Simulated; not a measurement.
What does this script print? It uses the Python package of the program (0.2.0).

Script `run_bands.py`:
```python
# -*- coding: utf-8 -*-
'''Bands of NaBi along a path through the zone.'''

from pathlib import Path
import json
import warnings

import dft as az
import numpy as np


def main():
    warnings.simplefilter('ignore', az.DeckWarning)

    lattice = az.Lattice.of(
        (3.4052, 0.0, 0.0),
        (0.0, 3.4052, 0.0),
        (0.0, 0.0, 4.86714),
    )
    sites = [
        ('Na', (0.5, 0.5, 0.5)),
        ('Bi', (0.0, 0.0, 0.0)),
    ]
    nabi = az.Crystal(lattice=lattice)
    for symbol, position in sites:
        nabi = nabi.atom(symbol, position)

    # the path, as fractions of this cell reciprocal vectors
    path = [
        ('G', (0.0, 0.0, 0.0)),
        ('X', (0.0, 0.5, 0.0)),
        ('M', (0.5, 0.5, 0.0)),
        ('G', (0.0, 0.0, 0.0)),
        ('Z', (0.0, 0.0, 0.5)),
        ('R', (0.0, 0.5, 0.5)),
    ]
    base = nabi.calculation()
    base = base.functional('pbe')
    base = base.pseudopotentials('paw')
    base = base.basis(510)
    base = base.kpoints(8, 8, 5, center='gamma')
    base = base.occupations('fermi_dirac')
    base = base.band_structure([point for _, point in path], intervals=8)
    base = base.populations()
    out = base.run(threads=1, backend='cpu')
    summary = out.report

    print('%-22s %14.5f eV' % ('F = E - TS', summary['free_energy_ev']))
    print('%-22s %14.5f eV' % ('E', summary['internal_energy_ev']))
    print('%-22s %14.5f eV' % ('Harris-Foulkes', summary['harris_foulkes_ev']))
    print('%-22s %14.5f eV' % ('Fermi level', summary['fermi_energy_ev']))

    files = Path(out.write_results('tables'))
    print((files / 'populations.tsv').read_text())

    keep = ['free_energy_ev', 'energy_sigma0_ev', 'fermi_energy_ev', 'n_iterations', 'converged', 'magnetization_mub', 'n_kpoints']
    with open('nabi.json', 'w') as handle:
        json.dump({key: summary[key] for key in keep}, handle, indent=1)

    bands = out.band_structure()
    fermi = bands.fermi_energy_ev
    for spin, channel in enumerate(bands.channels):
        print('channel', spin, '- levels within 8 eV of the Fermi level')
        for i, (label, _) in enumerate(path):
            levels = channel.eigenvalues_ev[i * 8] - fermi
            print(f'  {label:3s}', ' '.join(f'{e:7.3f}' for e in levels if abs(e) < 8))


if __name__ == '__main__':
    main()
```

Running `python run_bands.py` prints:
```text
F = E - TS               -13883.60514 eV
E                        -13883.57780 eV
Harris-Foulkes           -13883.60514 eV
Fermi level                   7.69596 eV
# site	symbol	l	j	q
# orbitals = lowdin
# n_electrons = 24.000000
# spilling = 0.002650
0	Na	0_2S	-	1.991160
0	Na	0_3S	-	0.396791
0	Na	1_2P	-	5.998638
1	Bi	0_6S	-	1.885341
1	Bi	1_6P	-	3.666827
1	Bi	2_5D	-	9.997638

channel 0 - levels within 8 eV of the Fermi level
  G    -1.933   0.511   3.034   3.034   6.308   6.834
  X    -4.235  -0.243   3.091   4.631   4.634   4.693
  M    -2.475  -2.475   1.605   2.496   5.720   6.416
  G    -1.933   0.511   3.034   3.034   6.308   6.834
  Z    -4.144   3.209   3.209   6.251   6.504   7.998
  R    -3.861  -2.013   1.395   4.881
```

It writes `nabi.json`:
```json
{
 "free_energy_ev": -13883.60514420552,
 "energy_sigma0_ev": -13883.591473843779,
 "fermi_energy_ev": 7.6959629066867885,
 "n_iterations": 8,
 "converged": true,
 "magnetization_mub": 0.0,
 "n_kpoints": 45
}
```

Reading the output:
- Total energies depend on the potentials; only differences at equal settings carry meaning. A total without «per atom» is that of the cell as typed.
- The computed bands are complete only to about 3.8 eV above the Fermi level.
- The mesh is modest for a metal, so energies can be off by several to tens of meV an atom and pressures by half a GPa or more; differences at equal mesh fare better.
- An absolute Fermi energy rests on an arbitrary zero of the periodic potential and has no direct meaning.
- The structure comes from a database of computed cells and needn't be a stable or known phase.
- Gaps and levels are Kohn-Sham values on a finite set of k-points, without spin-orbit coupling.

(A comment or docstring line of the script was reworded after the run, the code is as it ran; lines on the test bed's own set-up are left out of the output.)

Time and hardware: of two timed runs behind this (inputs of 2 atoms), the shorter took 2.9 s of wall time and the longer 3.4 s, on one thread (processor not recorded). The program was a development build.
